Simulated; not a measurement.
# Band structure of GaP

```yaml
crystal:
  lattice:
    - [0.00000, 2.72525, 2.72525]
    - [2.72525, 0.00000, 2.72525]
    - [2.72525, 2.72525, 0.00000]
  atoms:
    - { symbol: Ga, position: [0.00000, 0.00000, 0.00000] }
    - { symbol: P, position: [0.75000, 0.75000, 0.75000] }
```

Atoms are numbered in the order listed.

Conventional cell: a = 5.451 Å, b = 5.451 Å, c = 5.451 Å, α = 90.00°, β = 90.00°, γ = 90.00°. Around Ga (atom 1) lie 4 P at 2.36 Å. P (atom 2) has 4 Ga at 2.36 Å as nearest neighbours.

The cell is COD entry 9008846, as deposited and not checked against the literature; nothing was relaxed.

All numbers below come from DFT, PBE, all-electron LAPW, scalar-relativistic.

Sampling and basis: a Γ-centred 10×10×10 k mesh, Fermi–Dirac smearing of 0.05 eV, basis error target 0.5 meV/atom, no spin polarisation.

Points in fractions of the reciprocal vectors of this cell: Γ (0, 0, 0), X (-0.5, -0.5, 0), U (-0.375, -0.375, 0.25), K (-0.375, 0, 0.375), L (0, 0, 0.5), W (-0.5, -0.25, 0.25). The path joins them by straight lines in the order Γ–X–U–K–Γ–L–W–X; legs that retrace an earlier one aren't tabulated. Energies are in eV from the top of the valence band.

**Question.** Metal or insulator at this level of theory?

**Answer.** An insulator or semiconductor: gap 1.60 eV, indirect from Γ to the line Γ–X (-0.5, -0.5, 0).

**Question.** Tabulate bands 13 to 19, counted from the lowest band of the run, along the path.

**Answer.** 
| k (1/Å) | point | band 13 | band 14 | band 15 | band 16 | band 17 | band 18 | band 19 |
| --- | --- | --- | --- | --- | --- | --- | --- | --- |
| 0.00 | Γ | -14.42 | -12.49 | 0.00 | 0.00 | 0.00 | 1.83 | 3.89 |
| 0.29 |  | -14.42 | -12.22 | -1.55 | -0.65 | -0.65 | 2.98 | 3.50 |
| 0.58 |  | -14.41 | -11.45 | -3.67 | -1.68 | -1.68 | 2.19 | 3.73 |
| 0.86 |  | -14.41 | -10.33 | -5.65 | -2.42 | -2.42 | 1.65 | 2.53 |
| 1.15 | X | -14.40 | -9.53 | -6.75 | -2.68 | -2.68 | 1.66 | 1.83 |
| 1.25 |  | -14.40 | -9.52 | -6.74 | -2.85 | -2.65 | 1.74 | 2.05 |
| 1.36 |  | -14.41 | -9.51 | -6.70 | -3.24 | -2.57 | 1.85 | 2.75 |
| 1.46 |  | -14.41 | -9.51 | -6.63 | -3.64 | -2.44 | 2.00 | 3.73 |
| 1.56 | U | -14.41 | -9.56 | -6.54 | -3.93 | -2.25 | 2.19 | 4.80 |
| 1.74 |  | -14.41 | -9.61 | -6.47 | -3.91 | -2.47 | 2.90 | 5.30 |
| 1.91 |  | -14.42 | -9.64 | -6.43 | -3.78 | -2.75 | 4.11 | 4.77 |
| 2.09 |  | -14.41 | -9.61 | -6.47 | -3.91 | -2.47 | 2.90 | 5.30 |
| 2.27 | K | -14.41 | -9.56 | -6.54 | -3.93 | -2.25 | 2.19 | 4.80 |
| 2.57 |  | -14.42 | -10.25 | -5.84 | -3.74 | -1.49 | 2.95 | 5.97 |
| 2.88 |  | -14.42 | -11.35 | -4.24 | -2.44 | -0.66 | 3.29 | 4.99 |
| 3.18 |  | -14.42 | -12.19 | -1.96 | -0.83 | -0.14 | 2.81 | 4.09 |
| 3.49 | Γ | -14.42 | -12.49 | 0.00 | 0.00 | 0.00 | 1.83 | 3.89 |
| 3.74 |  | -14.42 | -12.29 | -1.63 | -0.23 | -0.23 | 2.45 | 4.24 |
| 3.99 |  | -14.42 | -11.72 | -3.87 | -0.66 | -0.66 | 2.16 | 4.74 |
| 4.24 |  | -14.42 | -10.91 | -5.76 | -1.00 | -1.00 | 1.81 | 4.79 |
| 4.49 | L | -14.42 | -10.42 | -6.63 | -1.12 | -1.12 | 1.68 | 4.72 |
| 4.69 |  | -14.42 | -10.32 | -6.56 | -1.97 | -1.33 | 2.48 | 4.45 |
| 4.89 |  | -14.42 | -10.02 | -6.41 | -3.19 | -1.93 | 3.46 | 4.30 |
| 5.10 |  | -14.42 | -9.64 | -6.43 | -3.78 | -2.75 | 4.11 | 4.77 |
| 5.30 | W | -14.42 | -9.43 | -6.54 | -3.57 | -3.42 | 4.70 | 4.87 |
| 5.45 |  | -14.41 | -9.45 | -6.58 | -3.46 | -3.33 | 3.86 | 4.03 |
| 5.59 |  | -14.41 | -9.48 | -6.65 | -3.16 | -3.09 | 2.77 | 2.94 |
| 5.73 |  | -14.40 | -9.51 | -6.72 | -2.83 | -2.81 | 1.96 | 2.14 |
| 5.88 | X | -14.40 | -9.53 | -6.75 | -2.68 | -2.68 | 1.66 | 1.83 |

The run behind this (2 atoms in its input) took 25 s on one thread (processor not recorded). The program was a development build.
